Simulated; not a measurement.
Structures of SiTe$_{2}$: which is lowest?

Plane-wave DFT with scalar-relativistic PAW potentials, cutoff 500 eV, Γ-centred meshes chosen by cell and gap, Gaussian smearing with energies taken to zero width. Every cell was relaxed (cell and atoms) in a run of its own, within the symmetry of its start. Functional: r2SCAN.

Relaxed structures (starts from databases or built by putting these elements on another compound's sites):
A. Fddd, 12 atoms in the computed cell, a = 6.648 Å, b = 15.611 Å, c = 20.768 Å; sites (symmetry × multiplicity) Si ..2 × 16, Te -1 × 16 + .2. × 16; start: built
B. I-42d, 6 atoms in the computed cell, a = 6.486 Å, c = 9.880 Å; sites (symmetry × multiplicity) Si -4.. × 4, Te .2. × 8; start: built

**Question.** Rank them by energy. Could pressure change the order?

**Answer.**
| structure | group | E − E(lowest) (meV/atom) | V (Å³/atom) | gap on mesh (eV) |
| --- | --- | --- | --- | --- |
| B | I-42d | 0.0 | 34.64 | 1.41 |
| A | Fddd | 419 | 44.91 | 0.00 |

B is lowest, 419 meV/atom under A. The lowest is also the densest of these, so pressure wouldn't bring one of the others in at first order. Other structures may lie lower than all of these, and vibrations aren't counted.

Spin-orbit coupling is left out, which matters for the bands of heavy elements.

Timing: of two timed runs behind this (r2SCAN cell relaxation; inputs of 6 to 12 atoms), the shorter took 2.6 min of wall time and the longer 11 min, on 2 threads of AMD EPYC 7R43 (Zen 3) or Intel Xeon Platinum 8259CL (Skylake/Cascade Lake). The hosts were shared, and the program was a development build.
